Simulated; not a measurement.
An input (plane waves, PAW) for LaHg2 that has something wrong with it:

```yaml
crystal:
  lattice:
    - [5.00328841192, 2.886750343147e-11, 0.0]
    - [-2.501644205985, 4.332974867168, 0.0]
    - [0.0, 0.0, 3.4752503225]
  atoms:
    - { symbol: La, position: [0.0, 0.0, 0.0], spin: 2.0 }
    - { symbol: Hg, position: [0.3333333333333, 0.6666666666667, 0.5004952169] }
    - { symbol: Hg, position: [0.6666666666667, 0.3333333333333, 0.4995047831] }
basis:
  ecutwfc: 420
  ecutrho_ratio: 4
kpoints:
  mp_grid: { grid: [8, 8, 8] }
hamiltonian:
  xc: pbesol
scf:
  occupations: { method: gaussian, width: 0.05 }
  max_iter: 80
output:
  forces: true
  stress: true
```

Launched as:
```sh
dft run input.yaml --threads 4 --pin off --max-ram 4096MiB --backend cpu --events-out ev --progress --plain --runs-dir out
```

Question: What is wrong with it?

Answer: A moment without spin polarisation. Against the sound input: crystal.atoms[0].spin: 2.0 (the cap on iterations is only a precaution).

What the program printed:

```
Error: inconsistent input (magnetization.spin_polarized): false but per-atom `spin:`, `per_species`, `initial_magnetization`, `magnetic_field`, or `spin_locking` is set
```

The input was refused before any iteration.  The run before the change (PBEsol, 420 eV, 8×8×8 mesh) gave:

| run | P (GPa) | gap on the mesh (eV) | cell moment (μB) | largest force component (eV/Å) |
| --- | --- | --- | --- | --- |
| sound | 0.0 | metal | – | 0.003 |

The chain of runs began from a cell as deposited in COD, expanded in volume.
